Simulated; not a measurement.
A 4-atom cell of TlF (P4/nmm) from a materials database, relaxed with r2SCAN+rVV10, was run under altered settings. All numbers are computed, without spin polarisation but where a row says otherwise.

```xyz
4
Lattice="6.1290 0.0000 0.0000 0.0000 2.5760 2.5760 0.0000 -2.5760 2.5760" Properties=species:S:1:pos:R:3 pbc="T T T"
Tl    1.4674   -1.2880    3.6527
Tl    4.6616    1.2880    3.6527
F     3.8878   -1.2880    3.6527
F     2.2412    1.2880    3.6527
```

The base run's other keys:
```yaml
kpoints:
  mp_grid: { grid: [2, 4, 4] }
hamiltonian:
  xc: hse06
scf:
  occupations: { method: fixed }
  n_extra_bands: 5
```

It takes 16 iterations with 1549 plane waves at 420 eV and 14 k points, and leaves a mean stress of +2.67 GPa. The gap over this mesh is 3.879 eV. It ran on 4 threads of Arm Neoverse V1, on a shared host.

Outcomes, with energy and stress as changes against the base:
```tsv
setting	outcome	ΔF (meV/atom)	Δ mean stress (GPa)	gap on the mesh (eV)	iterations	wall time
hamiltonian.xc: cam_b3lyp	converged	–	+0.4	6.642	18	19 s
PBE hybrid, exx coeff 0.75, unscreened	converged	–	-2.5	7.630	24	21 s
PBE hybrid, exx coeff 0.15, omega 0.3 1/Å	converged	–	+0.5	3.426	16	14 s
scf.occupations: gaussian 0.05	converged	0.0	0.0	3.879	14	14 s
```
A dash marks a value that wasn't obtained or can't be compared. Stress is positive in compression. The base took 15 s. The base's mesh is coarse for a hybrid, so its own values aren't converged.

- hamiltonian.xc: cam_b3lyp. The mean stress moves by +0.4 GPa and the gap on the mesh by +2.763 eV (to 6.642). It's another functional on the same cell, so totals aren't comparable.
- PBE hybrid, exx coeff 0.75, unscreened. That is 75 % exact exchange, at all ranges, against HSE06's 25 % screened at 0.208 1/Å. The mean stress moves by -2.5 GPa and the gap on the mesh by +3.750 eV (to 7.630). Totals of different functionals aren't comparable.
- PBE hybrid, exx coeff 0.15, omega 0.3 1/Å. That is 15 % exact exchange, screened with ω = 0.3 1/Å, against HSE06's 25 % screened at 0.208 1/Å. The mean stress moves by +0.5 GPa and the gap on the mesh by -0.454 eV (to 3.426). Totals of different functionals aren't comparable.

Within 1 meV an atom, 0.1 GPa and 0.005 eV of the base stay: scf.occupations: gaussian 0.05.

Spin-orbit coupling is left out, which matters wherever the heavy atoms make up the band edges.

The stress of a hybrid is loosely converged in these runs.

The meshes of the hybrids are coarse, so their gaps aren't converged to the digits shown.
